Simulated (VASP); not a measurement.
# HfB (Fm-3m) in VASP: a series of runs

Runs on HfB. Level: PBE. Tasks: relaxation of cell and atoms, single point.

All numbers are computed with VASP 6.6.1; they aren't measurements. Logs are shortened: lines on timing, memory, paths and dates and some standing lists are left out, and cuts for length are marked.

## Step 1: Starting point

It takes space group Fm-3m (No. 225, cubic). The conventional cell has a = 4.620 Å, b = 4.620 Å, c = 4.620 Å, α = 90.00°, β = 90.00°, γ = 90.00°. Hf (site symmetry m-3m) is surrounded by 6 B at 2.31 Å. B (site symmetry m-3m) is surrounded by 6 Hf at 2.31 Å.

## Step 2: Relaxation of cell and atoms, PBE

File INCAR:

```
  PREC = Accurate
  ENCUT = 600
  EDIFF = 1E-6
  ISMEAR = 0
  SIGMA = 0.1
  LREAL = F
  LASPH = T
  NELM = 100
  ALGO = Normal
  ISIF = 3
  LWAVE = F
  LCHARG = F
  GGA = PE
  IBRION = 2
  NSW = 100
  EDIFFG = -0.05
```

File KPOINTS:

```
Automatic mesh
0
Gamma
  8 8 8
```

File POSCAR:

```
HfB
1.0
    0.0000000000      2.3100000000      2.3100000000
    2.3100000000      0.0000000000      2.3100000000
    2.3100000000      2.3100000000      0.0000000000
Hf B
1 1
Direct
    0.5000000000      0.5000000000      0.5000000000
    0.0000000000      0.0000000000      0.0000000000
```

Potentials or basis: VASP PAW PBE potentials, release 64 (Hf_pv, B).

The run is started by

```
$ cat potpaw_PBE.64/Hf_pv/POTCAR potpaw_PBE.64/B/POTCAR > POTCAR
$ mpirun -np 1 vasp_std > vasp.out
```

OUTCAR:

```text
PREC = Accurate
   ENCUT = 600
   EDIFF = 1E-6
   ISMEAR = 0
   LREAL = F
   LASPH = T
   NELM = 100
   ISIF = 3
   GGA = PE
   IBRION = 2
   NSW = 100
   EDIFFG = -0.05

 ion  position               nearest neighbor table
   1  0.500  0.500  0.500-   2 2.31   2 2.31   2 2.31   2 2.31   2 2.31   2 2.31
   2  0.000  0.000  0.000-   1 2.31   1 2.31   1 2.31   1 2.31   1 2.31   1 2.31

  LATTYP: Found a face centered cubic cell.
 ALAT       =     4.6200000000

  Lattice vectors:

 A1 = (   0.0000000000,   2.3100000000,   2.3100000000)
 A2 = (   2.3100000000,   0.0000000000,   2.3100000000)
 A3 = (   2.3100000000,   2.3100000000,   0.0000000000)

Analysis of symmetry for initial positions (statically):
=====================================================================
 Subroutine PRICEL returns:
 Original cell was already a primitive cell.

 Routine SETGRP: Setting up the symmetry group for a
 face centered cubic supercell.

 Subroutine GETGRP returns: Found 48 space group operations
 (whereof 48 operations were pure point group operations)
 out of a pool of 48 trial point group operations.

The static configuration has the point symmetry O_h .

Analysis of symmetry for dynamics (positions and initial velocities):
=====================================================================
 Subroutine PRICEL returns:
 Original cell was already a primitive cell.

 Routine SETGRP: Setting up the symmetry group for a
 face centered cubic supercell.

 Subroutine GETGRP returns: Found 48 space group operations
 (whereof 48 operations were pure point group operations)
 out of a pool of 48 trial point group operations.

The dynamic configuration has the point symmetry O_h .

 Subroutine INISYM returns: Found 48 space group operations
 (whereof 48 operations are pure point group operations),
 and found     1 'primitive' translations

----------------------------------------------------------------------------------------

                                     Primitive cell

  volume of cell :      24.6528

  direct lattice vectors                    reciprocal lattice vectors
     0.000000000  2.310000000  2.310000000    -0.216450216  0.216450216  0.216450216
     2.310000000  0.000000000  2.310000000     0.216450216 -0.216450216  0.216450216
     2.310000000  2.310000000  0.000000000     0.216450216  0.216450216 -0.216450216

  length of vectors
     3.266833329  3.266833329  3.266833329     0.374902772  0.374902772  0.374902772

  position of ions in fractional coordinates (direct lattice)
     0.500000000  0.500000000  0.500000000
     0.000000000  0.000000000  0.000000000

  ion indices of the primitive-cell ions
   primitive index   ion index
                 1           1
                 2           2

----------------------------------------------------------------------------------------

 KPOINTS: Automatic mesh

Automatic generation of k-mesh.
 Grid dimensions read from file:
 generate k-points for:    8    8    8

 Generating k-lattice:

  Cartesian coordinates                     Fractional coordinates (reciprocal lattice)
    -0.027056277  0.027056277  0.027056277     0.125000000  0.000000000  0.000000000
     0.027056277 -0.027056277  0.027056277     0.000000000  0.125000000  0.000000000
     0.027056277  0.027056277 -0.027056277     0.000000000  0.000000000  0.125000000

  Length of vectors
     0.046862847  0.046862847  0.046862847

  Shift w.r.t. Gamma in fractional coordinates (k-lattice)
     0.000000000  0.000000000  0.000000000

 Subroutine IBZKPT returns following result:
 ===========================================

 Found     29 irreducible k-points:

 Following reciprocal coordinates:
            Coordinates               Weight
  0.000000  0.000000  0.000000      1.000000
  0.125000  0.000000  0.000000      8.000000
  0.250000  0.000000  0.000000      8.000000
  0.375000  0.000000  0.000000      8.000000
  0.500000  0.000000  0.000000      4.000000
  0.125000  0.125000  0.000000      6.000000
[... 16 lines left out ...]
  0.500000  0.250000  0.125000     48.000000
 -0.375000  0.250000  0.125000     24.000000
 [... further k-points ...]
   k-points           NKPTS =     29   k-points in BZ     NKDIM =     29   number of bands    NBANDS=     10
   number of dos      NEDOS =    301   number of ions     NIONS =      2
   total plane-waves  NPLWV =  21952
   dimension x,y,z NGX =    28 NGY =   28 NGZ =   28
   dimension x,y,z NGXF=    56 NGYF=   56 NGZF=   56
   ions per type =               1   1
   NGX,Y,Z   is equivalent  to a cutoff of  14.25, 14.25, 14.25 a.u.
   NGXF,Y,Z  is equivalent  to a cutoff of  28.50, 28.50, 28.50 a.u.
 SYSTEM =  unknown system
   PREC   = accura    normal or accurate (medium, high low for compatibility)
   ISTART =      0    job   : 0-new  1-cont  2-samecut
   ICHARG =      2    charge: 1-file 2-atom 10-const
   ISPIN  =      1    spin polarized calculation?
   LNONCOLLINEAR =      F non collinear calculations
   LSORBIT =      F    spin-orbit coupling
   LASPH  =      T    aspherical Exc in radial PAW
   ENCUT  =  600.0 eV  44.10 Ry    6.64 a.u.   6.52  6.52  6.52*2*pi/ulx,y,z
   NELM   =    100;   NELMIN=  2; NELMDL= -5     # of ELM steps
   EDIFF  = 0.1E-05   stopping-criterion for ELM
   LREAL  =      F    real-space projection
   EDIFFG = -.5E-01   stopping-criterion for IOM
   NSW    =    100    number of steps for IOM
   IBRION =      2    ionic relax: 0-MD 1-quasi-New 2-CG
   NFREE  =      1    steps in history (QN), initial steepest desc. (CG)
   ISIF   =      3    stress and relaxation
   ISYM   =      2    0-nonsym 1-usesym 2-fastsym
   POTIM  = 0.5000    time-step for ionic-motion
   TEBEG  =    0.0;   TEEND  =   0.0 temperature during run
   PSTRESS=    0.0 pullay stress
   NELECT =      13.0000    total number of electrons
   NUPDOWN=      -1.0000    fix difference up-down
   EMIN   =  10.00;   EMAX   =-10.00  energy-range for DOS
   EFERMI =   0.00;   METHOD = LEGACY
   ISMEAR =     0;   SIGMA  =   0.10  broadening in eV -4-tet -1-fermi 0-gaus
   EFERMI_NEDOS =   21; number of points for ismear=-14 and -15
   IALGO  =     38    algorithm
   IMIX   =      4    mixing-type and parameters
     AMIX     =   0.40;   BMIX     =  1.00
     AMIX_MAG =   1.60;   BMIX_MAG =  1.00
  volume/ion in A,a.u.               =      12.33        83.18
  Fermi-wavevector in a.u.,A,eV,Ry     =   1.322617  2.499383 23.800871  1.749315
  Thomas-Fermi vector in A             =   2.452285
   LORBIT       =      0    0 simple, 1 ext, 2 COOP (PROOUT), +10 PAW based schemes
   GGA     = PE    functional components
   LHFCALC =     F    Hartree Fock is set to
   AEXX    =    0.0000 exact exchange contribution
   IVDW    =     0    specifies the selected vdW correction
   LEPSILON=     F    determine dielectric tensor
   LRPA    =     F    only Hartree local field effects (RPA)
 conjugate gradient relaxation of ions
 non-spin polarized calculation
 Gauss-broadening in eV      SIGMA  =   0.10
  energy-cutoff  :      600.00
  volume of cell :       24.65
 maximum number of plane-waves:       869
 NGX is ok and might be reduce to    28
   NGX = 13   NGY = 13   NGZ = 13

--------------------------------------- Ionic step        1  -------------------------------------------

 number of electron      13.0000000 magnetization

 Free energy of the ion-electron system (eV)
  ---------------------------------------------------
  ext. energy  EPLUGINS =         0.00000000
  ---------------------------------------------------
  free energy    TOTEN  =       -17.14520851 eV

  energy without entropy =      -17.13788657  energy(sigma->0) =      -17.14154754

------------------------ aborting loop because EDIFF is reached ----------------------------------------

  FORCE on cell =-STRESS in cart. coord.  units (eV):
  Direction    XX          YY          ZZ          XY          YZ          ZX
  --------------------------------------------------------------------------------------
  -------------------------------------------------------------------------------------
  Total        4.7261867      4.7261867      4.7261867      0.0000000      0.0000000     -0.0000000
  in kB      307.1535343    307.1535343    307.1535343      0.0000000      0.0000000     -0.0000000
  external PRESSURE =     307.1535343 kB  Pullay stress =       0.0000000 kB

 VOLUME and BASIS-vectors are now :
 -----------------------------------------------------------------------------
  energy-cutoff  :      600.00
  volume of cell :       24.65
      direct lattice vectors                 reciprocal lattice vectors
     0.000000000  2.310000000  2.310000000    -0.216450216  0.216450216  0.216450216
     2.310000000  0.000000000  2.310000000     0.216450216 -0.216450216  0.216450216
     2.310000000  2.310000000  0.000000000     0.216450216  0.216450216 -0.216450216
[... 73 lines left out ...]
 POSITION                                       TOTAL-FORCE (eV/Angst)
 -----------------------------------------------------------------------------------
      2.42251      2.42251      2.42251         0.000000      0.000000      0.000000
      0.00000      0.00000      0.00000        -0.000000     -0.000000     -0.000000
 -----------------------------------------------------------------------------------
    total drift:                                0.000000      0.000000      0.000000

  FREE ENERGIE OF THE ION-ELECTRON SYSTEM (eV)
  ---------------------------------------------------
  free  energy   TOTEN  =       -17.4547457336 eV

  energy  without entropy=      -17.4463633891  energy(sigma->0) =      -17.45055456

--------------------------------------- Ionic step        4  -------------------------------------------

 number of electron      13.0000001 magnetization

 Free energy of the ion-electron system (eV)
  ---------------------------------------------------
  ext. energy  EPLUGINS =         0.00000000
  ---------------------------------------------------
  free energy    TOTEN  =       -17.45525457 eV

  energy without entropy =      -17.44692157  energy(sigma->0) =      -17.45108807

 E-fermi :   4.3402     XC(G=0): -11.6584

 val. band max:        4.3154764105   @ k =   0.2500   0.0000   0.0000
 cond. band min:       4.3885769825   @ k =   0.3750   0.2500   0.1250
 fundamental gap:      0.0731005720
 Fermi energy:         4.3402121790

 k-point     1 :       0.0000    0.0000    0.0000
  band No.  band energies     occupation
      1     -24.7530      2.00000
      2     -24.7530      2.00000
      3     -24.7530      2.00000
      4      -4.8360      2.00000
      5       6.3223      0.00000
      6       6.3223      0.00000
      7       6.3223      0.00000
      8       7.8507      0.00000
      9       7.8507      0.00000
     10       7.8507      0.00000

 k-point     2 :       0.1250    0.0000    0.0000
  band No.  band energies     occupation
      1     -24.8193      2.00000
      2     -24.7603      2.00000
      3     -24.7603      2.00000
      4      -4.4597      2.00000
      5       5.1432      0.00000
      6       5.6854      0.00000
      7       5.6854      0.00000
      8       6.9815      0.00000
      9       6.9815      0.00000
     10       8.3416      0.00000
[... 274 lines left out ...]
 k-point    24 :      -0.3750    0.2500    0.1250
  band No.  band energies     occupation
      1     -25.1264      2.00000
      2     -24.9179      2.00000
      3     -24.8404      2.00000
      4      -0.7600      2.00000
      5       0.7680      2.00000
      6       3.0792      2.00000
      7       3.6176      2.00000
      8       9.0824      0.00000
      9       9.1759      0.00000
     10      10.6115      0.00000

 [... further k-points ...]
[... 5 lines left out ...]
  --------------------------------------------------------------------------------------
  -------------------------------------------------------------------------------------
  Total       -0.0246538     -0.0246538     -0.0246538      0.0000000      0.0000000      0.0000000
  in kB       -1.3961540     -1.3961540     -1.3961540      0.0000000      0.0000000      0.0000000
  external PRESSURE =      -1.3961540 kB  Pullay stress =       0.0000000 kB

 VOLUME and BASIS-vectors are now :
 -----------------------------------------------------------------------------
  energy-cutoff  :      600.00
  volume of cell :       28.29
      direct lattice vectors                 reciprocal lattice vectors
     0.000000000  2.418488350  2.418488350    -0.206740711  0.206740711  0.206740711
     2.418488350  0.000000000  2.418488350     0.206740711 -0.206740711  0.206740711
     2.418488350  2.418488350  0.000000000     0.206740711  0.206740711 -0.206740711

 POSITION                                       TOTAL-FORCE (eV/Angst)
 -----------------------------------------------------------------------------------
      2.41849      2.41849      2.41849        -0.000000      0.000000     -0.000000
      0.00000      0.00000      0.00000         0.000000      0.000000      0.000000
 -----------------------------------------------------------------------------------
    total drift:                                0.000000      0.000000      0.000000

  FREE ENERGIE OF THE ION-ELECTRON SYSTEM (eV)
  ---------------------------------------------------
  free  energy   TOTEN  =       -17.4552545727 eV

  energy  without entropy=      -17.4469215652  energy(sigma->0) =      -17.45108807

 reached required accuracy - stopping structural energy minimisation
```

It took 58 s on 1 thread of AMD EPYC, shared host; peak memory 0.13 GiB.

What came out:

```
Free energy                            : -17.4553 eV
Relaxed volume                         : 14.15 Å³/atom
Relaxed cell                           : a = 3.420 Å, b = 3.420 Å, c = 3.420 Å, α = 60.00°, β = 60.00°, γ = 60.00°
Space group after relaxing (to 0.05 Å) : Fm-3m (No. 225)
Energy gained by relaxing              : 155.0 meV/atom
Ionic steps                            : 4
Pressure after relaxing                : -0.1 GPa
Band gap on the k mesh                 : none (metal or under the smearing width)
```

Step by step:
```
step  energy change (eV)  largest force (eV/Å)  pressure (GPa)  volume (Å³)
   1              0.0000                0.0000           30.72        24.65
   2              0.1612                0.0000          -22.29        34.08
   3             -0.3095                0.0000           -0.99        28.43
   4             -0.3100                0.0000           -0.14        28.29
```

Final structure:
```
Hf B
1.0
     0.00000    2.41849    2.41849
     2.41849    0.00000    2.41849
     2.41849    2.41849    0.00000
Hf B
1 1
Direct
  0.50000 0.50000 0.50000
  0.00000 0.00000 0.00000
```

Levels at points of the mesh, in eV from the Fermi level:
| k point | band 4 | band 5 | band 6 | band 7 | band 8 | band 9 | band 10 |
| --- | --- | --- | --- | --- | --- | --- | --- |
| (0.00, 0.00, 0.00) | -9.18 | 1.98 | 1.98 | 1.98 | 3.51 | 3.51 | 3.51 |
| (0.50, 0.00, 0.00) | -4.67 | -4.54 | -1.20 | -1.20 | 5.58 | 5.58 | 6.40 |
| (0.50, 0.50, 0.00) | -6.42 | -1.31 | -0.84 | 1.88 | 1.88 | 5.32 | 6.69 |

Caveat: the volume moved by +15 % from the deposited cell, more than functionals usually miss; the relaxation stopped at a loose force limit of 0.05 eV/Å, so its end isn't a converged minimum.

## Step 3: Single point, PBE

File INCAR:

```
SYSTEM = HfB
ALGO = Fast
EDIFF = 1E-7
ENCUT = 520
GGA = PE
ISIF = 2
ISMEAR = 0
LASPH = .True.
LCHARG = .False.
LREAL = .False.
LWAVE = .False.
NBANDS = 14
NELM = 80
PREC = Accurate
SIGMA = 0.1
```

File KPOINTS:

```
k-points
0
Gamma
  6 6 6
  0 0 0
```

POSCAR is that of step 2.

Potentials or basis: VASP PAW PBE potentials, release 64 (Hf_pv, B).

The run is started by

```
$ cat potpaw_PBE.64/Hf_pv/POTCAR potpaw_PBE.64/B/POTCAR > POTCAR
$ mpirun -np 1 vasp_std > vasp.out
```

OUTCAR:

```text
SYSTEM = HfB
   EDIFF = 1E-7
   ENCUT = 520
   GGA = PE
   ISIF = 2
   ISMEAR = 0
   LASPH = .True.
   LREAL = .False.
   NELM = 80
   PREC = Accurate

 ion  position               nearest neighbor table
   1  0.500  0.500  0.500-   2 2.31   2 2.31   2 2.31   2 2.31   2 2.31   2 2.31
   2  0.000  0.000  0.000-   1 2.31   1 2.31   1 2.31   1 2.31   1 2.31   1 2.31

  LATTYP: Found a face centered cubic cell.
 ALAT       =     4.6200000000

  Lattice vectors:

[... 451 lines left out ...]

  FORCE on cell =-STRESS in cart. coord.  units (eV):
  Direction    XX          YY          ZZ          XY          YZ          ZX
  --------------------------------------------------------------------------------------
  -------------------------------------------------------------------------------------
  Total        4.7274416      4.7274416      4.7274416     -0.0000000      0.0000000      0.0000000
  in kB      307.2350920    307.2350920    307.2350920     -0.0000000      0.0000000      0.0000000
  external PRESSURE =     307.2350920 kB  Pullay stress =       0.0000000 kB

 VOLUME and BASIS-vectors are now :
 -----------------------------------------------------------------------------
  energy-cutoff  :      520.00
  volume of cell :       24.65
      direct lattice vectors                 reciprocal lattice vectors
     0.000000000  2.310000000  2.310000000    -0.216450216  0.216450216  0.216450216
     2.310000000  0.000000000  2.310000000     0.216450216 -0.216450216  0.216450216
     2.310000000  2.310000000  0.000000000     0.216450216  0.216450216 -0.216450216

 POSITION                                       TOTAL-FORCE (eV/Angst)
 -----------------------------------------------------------------------------------
      2.31000      2.31000      2.31000         0.000000      0.000000      0.000000
      0.00000      0.00000      0.00000        -0.000000     -0.000000     -0.000000
 -----------------------------------------------------------------------------------
    total drift:                               -0.000000     -0.000000      0.000000

  FREE ENERGIE OF THE ION-ELECTRON SYSTEM (eV)
  ---------------------------------------------------
  free  energy   TOTEN  =       -17.1736748635 eV

  energy  without entropy=      -17.1648631088  energy(sigma->0) =      -17.16926899
```

OSZICAR:

```text
N       E                     dE             d eps       ncg     rms          rms(c)
DAV:   1     0.199987845285E+02    0.19999E+02   -0.69788E+03   448   0.869E+02
DAV:   2    -0.179597700373E+02   -0.37959E+02   -0.35874E+02   556   0.188E+02
DAV:   3    -0.188363995244E+02   -0.87663E+00   -0.87504E+00   568   0.197E+01
DAV:   4    -0.188392406892E+02   -0.28412E-02   -0.28410E-02   496   0.140E+00
DAV:   5    -0.188392559760E+02   -0.15287E-04   -0.15286E-04   562   0.913E-02    0.666E+01
RMM:   6    -0.172462974205E+02    0.15930E+01   -0.12561E+00   452   0.579E+00    0.406E+01
RMM:   7    -0.172107849482E+02    0.35512E-01   -0.52561E-01   482   0.403E+00    0.934E+00
RMM:   8    -0.171738328311E+02    0.36952E-01   -0.48136E-02   473   0.151E+00    0.706E-01
RMM:   9    -0.171737855899E+02    0.47241E-04   -0.29140E-03   521   0.374E-01    0.220E-01
RMM:  10    -0.171737030695E+02    0.82520E-04   -0.60789E-04   528   0.145E-01    0.114E-01
RMM:  11    -0.171736727989E+02    0.30271E-04   -0.97993E-05   534   0.583E-02    0.783E-02
RMM:  12    -0.171736763506E+02   -0.35517E-05   -0.16741E-05   553   0.203E-02    0.111E-02
RMM:  13    -0.171736743834E+02    0.19672E-05   -0.50239E-06   541   0.112E-02    0.209E-02
RMM:  14    -0.171736748151E+02   -0.43165E-06   -0.73938E-07   502   0.443E-03    0.666E-03
RMM:  15    -0.171736748635E+02   -0.48474E-07   -0.10382E-07   404   0.150E-03
   1 F= -.17173675E+02 E0= -.17169269E+02  d E =-.881175E-02
```

Run time: 14 s. Hardware: 1 thread of AMD EPYC, shared host; peak memory 0.1 GiB.

What came out:

- Free energy: -17.1737 eV
- Pressure: 30.7 GPa
- Band gap on the k mesh: none (metal or under the smearing width)

Caveat: the k mesh is coarse (spacing up to 0.39 Å⁻¹), so the values aren't converged; the pressure on the cell as given is tens of GPa. Spin-orbit coupling is left out, which matters for the levels of Hf.
